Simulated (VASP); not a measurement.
The system is GaAgS2.

```
CELL_PARAMETERS angstrom
-2.87700 2.87700 5.14750
2.87700 -2.87700 5.14750
2.87700 2.87700 -5.14750
ATOMIC_POSITIONS crystal
Ag 0.75000 0.25000 0.50000
Ag 0.00000 0.00000 0.00000
Ga 0.25000 0.75000 0.50000
Ga 0.50000 0.50000 0.00000
S 0.17900 0.62500 0.05400
S 0.87500 0.82100 0.44600
S 0.57100 0.12500 0.94600
S 0.37500 0.42900 0.55400
```

Program: VASP 6.6.1. Alike in all runs: potentials or basis VASP PAW PBE potentials, release 64 (Ag, Ga_d, S); cell as given; k mesh 7 × 7 × 7; cutoff (eV) 520.

Order these runs on this cell by their pressure, lowest first.
A. level revPBE+dDsC; spin off; smearing fermi-dirac 0.05 eV
B. level PBE; spin off; smearing fermi-dirac 0.05 eV
C. level PBEsol+D3(BJ); spin collinear, antiferromagnetic start; smearing fermi-dirac 0.02 eV

C (-1.8 GPa), A (1.5 GPa), B (3.9 GPa).

Caveats: the PAW data sets were made with another functional, which shifts forces and pressure a little (some runs).

Run times: 3 timed runs behind this (inputs of 8 atoms) took 5 to 15 min of wall time each, on one MPI rank of various AMD EPYC and Intel Xeon processors. For example: PBE single point, 5 min. The hosts were shared, so the times are rough.
